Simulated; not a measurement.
BiTe3:

```
Bi Te
1.0
     2.15840    1.24615    8.29153
    -2.15840    1.24615    8.29153
     0.00000   -2.49230    8.29153
Bi Te
1 3
Direct
  0.60743 0.60743 0.60743
  0.19482 0.19482 0.19482
  0.02272 0.02272 0.02272
  0.77652 0.77652 0.77652
```

The cell comes from a database or a generator and needn't be the stable form of this composition.

| Property | Result |
| --- | --- |
| Program | unnamed code |
| Task | single point |
| Functional | PBEsol |
| Potentials or basis | built-in PAW |
| Cutoff | 420 eV (not typed: the program's choice for these potentials) |
| k mesh | 7 × 7 × 7 |
| Occupations | fermi-dirac, width 0.05 eV |
| Spin | no spin polarisation |

On this cell: pressure -2.5 GPa; largest force 0.081 eV/Å; band gap on the k mesh none (metal or under the smearing width).

The same run follows on a disturbed copy (atoms moved at random, drawn with an rms of 0.05 Å):

```
CELL_PARAMETERS angstrom
2.15840 1.24615 8.29153
-2.15840 1.24615 8.29153
0.00000 -2.49230 8.29153
ATOMIC_POSITIONS crystal
Bi 0.59955 0.61744 0.60322
Te 0.21112 0.18610 0.18886
Te 0.01538 0.02552 0.02729
Te 0.76983 0.77415 0.79107
```

Question: What does the disturbed cell give?

Answer: The energy (extrapolated to zero smearing) moves by +2.9 meV/atom; pressure -2.4 GPa; largest force 0.208 eV/Å; band gap on the k mesh none (metal or under the smearing width).

Forces in eV/Å, atoms in the order of the input:
```
Bi   0.090 -0.057  0.179
Te  -0.118 -0.015  0.017
Te   0.062  0.084 -0.005
Te  -0.034 -0.012 -0.190
```

Stress tensor (GPa, compression positive):
```
-2.36 -0.26  0.54
-0.26 -2.16  0.14
 0.54  0.14 -2.72
```

Caveats: spin-orbit coupling is left out, which moves the levels of the heavy elements; the PAW data sets come from PBE, with cores solved anew for the run's functional, which leaves a small shift of forces and pressure.

Cost: of two timed runs behind this (PBEsol single point; inputs of 4 atoms), the shorter needed 11 s of wall time and the longer 43 s, on one thread of Intel Xeon at 2.3 GHz. Launch command: `dft run input.yaml --threads 1 --pin off --max-ram 3584MiB --backend cpu --events-out ev --progress --plain --runs-dir out`. The hosts were shared with other jobs. The program was a development build.
